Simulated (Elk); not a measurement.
# F K-edge absorption of Ba2NF

```xyz
4
Lattice="4.1082 0.0000 0.0000 0.0000 4.1082 0.0000 0.0000 0.0000 5.5988" Properties=species:S:1:pos:R:3 pbc="T T T"
Ba    0.0000    0.0000    0.0000
Ba    2.0541    2.0541    2.7994
N     0.0000    0.0000    2.7994
F     2.0541    2.0541    0.0000
```

Atom numbers follow the list: Ba1, Ba2, N3, F4.

The cell is the one relaxed in the Materials Project (mp-1228339), not relaxed further here; entries there can be hypothetical.

Spin–orbit coupling is left out, though it moves levels of the heavy atoms by tenths of an eV or more.

Level of theory: Elk 11.2.3 with local patches, DFT, PBE, all-electron APW+lo, Dirac cores, scalar-relativistic bands.

Settings: a Γ-centred 8×8×6 k mesh, Fermi–Dirac smearing of 0.272 eV, R·Kmax = 8 on the mean sphere radius, lmax = 10, no spin polarisation; Elk's stock basis has no local orbital for empty d or f shells, so empty levels can lie too high; no run of a second program bears this one out, and levels, gaps and moments can depend on Elk's basis and start.

The F 1s shell is put among the bands by a local orbital, and Im ε is summed over dipole transitions between independent particles: no core hole and no many-body shifts, Lorentzian width 0.27 eV, then smoothed by a Gaussian of σ = 0.45 eV. The mean is that of the xx, yy and zz components. Energies count from the threshold (the core level to the lowest empty state), 657 eV on the Kohn–Sham scale; measured edges lie higher. Heights depend on the basis, and the smearing of the occupations adds weight just under the threshold. Peak positions grow less certain, by 1 to 2 eV, past some 12 eV over an onset, and fine ripples come from the finite k mesh.

Intensity scaled to 100 at the maximum of the mean:

```csv
E − threshold (eV),mean,E ∥ x,E ∥ y,E ∥ z
-1.4,3,4,4,3
-0.8,5,6,6,3
-0.2,11,13,13,6
0.5,29,37,37,12
1.1,58,73,73,27
1.8,71,81,81,52
2.4,75,72,72,81
3.0,89,88,88,90
3.7,100,115,115,69
4.3,83,101,101,48
4.9,63,66,66,57
5.6,61,49,49,84
6.2,63,43,43,103
6.8,54,37,37,88
7.5,42,33,33,58
8.1,36,35,35,39
8.7,36,37,37,35
9.4,37,37,37,36
10.0,40,42,42,37
10.6,42,46,46,32
11.3,43,50,50,31
11.9,49,58,58,31
12.5,57,70,70,30
13.2,71,89,89,36
13.8,82,96,96,54
14.5,83,84,84,81
15.1,77,68,68,96
15.7,74,56,56,110
16.4,68,49,49,105
17.0,53,38,38,84
17.6,38,27,27,59
```

Task: List the distinct peaks of the mean spectrum (prominence of 5 units or more within this range), on the full energy grid.

Result: 3.7 eV (100), 14.3 eV (83).

The Elk run behind this (4 atoms in its input) took 7.6 min (wall time) on one thread (processor not recorded).
